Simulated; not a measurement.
Input and command of a calculation (plane waves; scalar-relativistic PAW potentials unless the input names others):

```yaml
crystal:
  lattice:
    - [4.6548501743, 0.0, 0.0]
    - [-2.3274250871, 4.0312185017, 0.0]
    - [0.0, 0.0, 9.0649587681]
  atoms:
    - { symbol: Ba, position: [0.0, 0.0, 0.0] }
    - { symbol: Ba, position: [0.0, 0.0, 0.5] }
    - { symbol: Ag, position: [0.3333333333, 0.6666666667, 0.75] }
    - { symbol: Ag, position: [0.6666666667, 0.3333333333, 0.25] }
    - { symbol: As, position: [0.3333333333, 0.6666666667, 0.25] }
    - { symbol: As, position: [0.6666666667, 0.3333333333, 0.75] }
basis:
  ecutwfc: 420
kpoints:
  mp_grid: { grid: [9, 9, 4] }
hamiltonian:
  xc: pbe
  pseudopotentials: { kind: nc }
scf:
  occupations: { method: gaussian, width: 0.1 }
  max_iter: 75
output:
  forces: true
  eigenvalues: true
  stress: true
magnetization:
  spin_polarized: true
  spin_orbit: true
```

```bash
dft run input.yaml --threads 1 --pin off --max-ram 2560MiB --backend cpu --events-out ev --progress --plain --runs-dir out
```

Task: Will this input run?

Result: The program refuses it, because of spin-orbit coupling on scalar files and without noncollinear: true (magnetization: not typed → {"spin_polarized": true, "spin_orbit": true}; hamiltonian.pseudopotentials: not typed → {"kind": "nc"}). Without those keys it is accepted.

Abridged log:
```
Error: 2 input errors — fix all and re-run
  1. inconsistent input (magnetization.spin_orbit, magnetization.noncollinear): true requires noncollinear: true — spin–orbit coupling acts on 2-spinor wavefunctions; set both flags
  2. inconsistent input (magnetization.spin_orbit, hamiltonian.pseudopotentials.kind): true requires a fully-relativistic hamiltonian.pseudopotentials.kind (nc_fr or paw_fr), or kind: all_electron without datasets and paw, which then solves Dirac's equation on LAPW. paw_fr resolves this project's PAW files (source: dft) by j as it reads them
```